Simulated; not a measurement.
## LaMg3: the change of energy less free atoms and pressure with volume per atom

All results are calculated. Periodic Kohn-Sham DFT of a crystal at fixed atoms; pressure and stress are positive in compression; the energy is the free energy less that of spherical unpolarised free atoms; site moments are those in the method's own spheres, positive along +z.

Cell of the first row (space group Fm-3m, No. 225):
```
CELL_PARAMETERS angstrom
0.00000 3.67000 3.67000
3.67000 0.00000 3.67000
3.67000 3.67000 0.00000
ATOMIC_POSITIONS crystal
La 0.00000 0.00000 0.00000
Mg 0.50000 0.50000 0.50000
Mg 0.25000 0.25000 0.25000
Mg 0.75000 0.75000 0.75000
```

Settings of every row: method all-electron LAPW; functional LDA; relativity scalar; k mesh 9x9x9; filling fermi-dirac; smearing width 0.03 eV; basis error target 0.5 meV/atom; nucleus gaussian.

Atom start moment: 0 on all atoms.

Limits: no spin-orbit coupling on heavy atoms.

```csv
row,volume per atom (Å³),energy less free atoms (eV/atom),pressure (GPa)
1,24.716,?,?
2,25.768,-2.8286,-1.68
3,26.293,-2.8219,-2.364
4,26.556,-2.8178,-2.682
5,27.345,-2.8024,-3.544
```

Question: what energy less free atoms and pressure should row 1 give?

Worked fit of energy less free atoms. Take u = (V_r/V)^(2/3) − 1 with V_r = 26.425 Å³ an atom, which is twice the finite (Eulerian) strain; such expansions in the strain, on which the Birch-Murnaghan equation of state is built, carry the rest volume and the bulk modulus. The shown rows have u = 0.01693, 0.00334, -0.00329, -0.02256. Least squares give energy less free atoms = −2.81991 − 0.6258 × u + 6.658 × u² eV/atom; a straight line predicts inner rows, each left out in turn, worse (root mean square 0.0017 against 4.9e-05 eV/atom). All shown rows lie on it to the printed digit. The withheld row has u = 0.04558, so the fit gives −2.81991 − 0.6258 × (0.04558) + 6.658 × (0.04558)² = -2.8346 eV/atom.

The calculation gave -2.8346 eV/atom. The fit meets it to the printed digit. This row lies beyond the range of the fit.

Worked fit of pressure. Take u = (V_r/V)^(2/3) − 1 with V_r = 26.425 Å³ an atom, which is twice the finite (Eulerian) strain; such expansions in the strain, on which the Birch-Murnaghan equation of state is built, carry the rest volume and the bulk modulus. The shown rows have u = 0.01693, 0.00334, -0.00329, -0.02256. Least squares give pressure = −2.5255 + 47.888 × u + 121.58 × u² GPa; a straight line predicts inner rows, each left out in turn, worse (root mean square 0.031 against 0.00048 GPa). All shown rows lie on it to the printed digit. The withheld row has u = 0.04558, so the fit gives −2.5255 + 47.888 × (0.04558) + 121.58 × (0.04558)² = -0.090 GPa.

The calculation gave -0.091 GPa. The fit lies 0.001 GPa (1.1 % of the value, 0.029 % of the column's range) above it, one unit of the last digit. This row lies beyond the range of the fit.

Run times: 5 timed runs behind this (inputs of 4 atoms) needed 27 to 54 s of wall time each (median 27 s), on one thread of Arm Neoverse V1. Launch command: `dft run input.yaml --threads 1 --pin off --max-ram 4096MiB --backend cpu --events-out ev --progress --plain --runs-dir out`. The hosts were shared with other jobs. The program was a development build.
